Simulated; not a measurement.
# How far is PAW off for GdCu?

```
Gd Cu
1.0
     3.50200    0.00000    0.00000
     0.00000    3.50200    0.00000
     0.00000    0.00000    3.50200
Gd Cu
1 1
Direct
  0.50000 0.50000 0.50000
  0.00000 0.00000 0.00000
```

Atom numbers follow the list: Gd1, Cu2.

The cell is COD entry 2310294, as deposited and not checked against the literature; nothing was relaxed.

Semilocal functionals without a Hubbard term describe localised f shells poorly; where the shell is localised, the real material differs.

The magnetic state is the one reached from the start moments; no search over orders was made, so it needn't be the ground state.

No spin–orbit coupling, which matters for the heavy atoms here.

Levels of theory: DFT, PBE, PAW with the program's default frozen-core files, scalar-relativistic; DFT, PBE, all-electron PAW with datasets made for the crystal, scalar-relativistic; DFT, PBE, all-electron LAPW, scalar-relativistic.

For PAW: a Γ-centred 9×9×9 k mesh, Fermi–Dirac smearing of 0.08 eV, cutoff 420 eV, spin-polarised from start moments Gd1 7 μB. The crystal-made all-electron datasets (AE datasets) take a cutoff of 280 eV at this cell. LAPW targets a basis error of 1 meV/atom. The runs share mesh, smearing and spin set-up. Plane-wave (PAW) pressures include the program's estimate of the Pulay term.

Stress and pressure are positive in compression.

Levels count from the Fermi level.

```tsv
quantity	PAW	AE datasets	LAPW
pressure (GPa)	0.57	0.56	0.57
moment of the cell (μB)	7.094	7.092	7.092
highest filled spin-up level at R (eV)	-1.881	-1.880	-1.880
lowest empty spin-up level at R (eV)	1.648	1.648	1.648
highest filled spin-up level at X (eV)	-1.961	-1.961	-1.961
lowest empty spin-up level at X (eV)	0.009	0.012	0.012
```

Cost: 3 timed runs behind this (inputs of 2 atoms) needed 14 to 31 s of wall time each, on one thread (processor not recorded). The program was a development build.
